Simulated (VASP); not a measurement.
# NiO2 under changes of volume

One of the cells (10.652 Å³/atom); the others are scaled copies at fixed shape and fractional positions:

```
Ni O
1.0
     2.81732    0.00000    0.00000
    -1.40866    2.43987    0.00000
     0.00000    0.00000    4.64886
Ni O
1 2
Direct
  0.00000 0.00000 0.50000
  0.33333 0.66667 0.29396
  0.66667 0.33333 0.70604
```

The cell comes from a database or a generator and needn't be the stable form of this composition.

```yaml
Program: VASP 6.6.1
Functional: PBE
Potentials_or_basis: VASP PAW PBE potentials, release 64 (Ni, O)
Cutoff: 520 eV
k_mesh: 11 × 11 × 6
Occupations: fermi-dirac, width 0.05 eV
Spin: collinear spin, ferromagnetic start
Starting_moments: "[1.0, 0.0, 0.0] μB"
```

| volume (Å³/atom) | energy over the lowest point (meV/atom) | pressure (GPa) | gap on the mesh (eV) | largest force (eV/Å) |
| --- | --- | --- | --- | --- |
| 9.816 | ? | ? | ? | ? |
| 10.025 | 23.53 | 12.4 | 0.98 | 0.610 |
| 10.234 | 10.11 | 7.7 | 0.96 | 0.309 |
| 10.652 | 0.00 | -0.2 | 0.91 | 0.224 |
| 10.861 | 2.19 | -3.6 | 0.89 | 0.460 |
| 11.070 | 8.51 | -6.4 | 0.87 | 0.677 |

Task: What does the run at 9.816 Å³/atom give?

Result: Energy over the lowest point 43.40 meV/atom; pressure 17.7 GPa; gap on the mesh 1.00 eV; largest force 0.938 eV/Å.

Worked out: A Birch-Murnaghan fit of order 3 (a polynomial in V^(-2/3)) to the other rows has its minimum at 10.65 Å³/atom with B0 = V·E''(V) = 181 GPa and B' = 4.6 at fixed shape and positions, which overstates the stiffness. It gives 43.42 meV/atom at 9.816 Å³/atom, against the run's 43.40, and -dE/dV = 17.9 GPa, against 17.7. A straight line through the other rows of the gap, of slope -1.13 eV per unit of ln V, extrapolates to 1.00 eV, against the run's 1.00.

Energies are extrapolated to zero smearing.

Caveats: an odd mesh through Γ misses points on the zone boundary, where band edges often lie.

Timing: 6 timed runs behind this (PBE equation of state; inputs of 3 atoms) took 81 to 96 s of wall time each (median 88 s), on one MPI rank of Intel Xeon Platinum 8488C (Sapphire Rapids). Launch command: `mpirun -np 1 vasp_std > vasp.out`. The hosts were shared with other jobs, which can slow a run.
